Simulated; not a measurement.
**Structures of HBr: which is lowest?**

Plane-wave DFT with scalar-relativistic PAW potentials, cutoff 420 eV, Γ-centred meshes chosen by cell and gap, Gaussian smearing with energies taken to zero width. Every cell was relaxed (cell and atoms) in a run of its own, within the symmetry of its start. Functional: PBE+D3(BJ).

Relaxed structures (starts from databases or built by putting these elements on another compound's sites):
A. I4/mmm, 2 atoms in the computed cell, a = 5.221 Å, c = 3.352 Å; sites (symmetry × multiplicity) H 4/mmm × 2, Br 4/mmm × 2; start: database
B. Cmc2_1, 4 atoms in the computed cell, a = 6.393 Å, b = 5.270 Å, c = 5.341 Å; sites (symmetry × multiplicity) H m.. × 4, Br m.. × 4; start: database

Task: Rank them by energy. Could pressure change the order?

Result:
```csv
structure,group,E − E(lowest) (meV/atom),V (Å³/atom),gap on mesh (eV)
B,Cmc2_1,0.0,22.50,4.72
A,I4/mmm,319,22.84,1.19
```

B is lowest, 319 meV/atom under A. The lowest is also the densest of these, so pressure wouldn't bring one of the others in at first order. Other structures may lie lower than all of these, and vibrations aren't counted.

Run times: of two timed runs behind this (PBE+D3(BJ) cell relaxation; inputs of 2 to 4 atoms), the shorter took 23 s of wall time and the longer 2.8 min, on 1 to 2 threads of Arm Neoverse V1 (where recorded). Some hosts were shared, and the program was a development build.
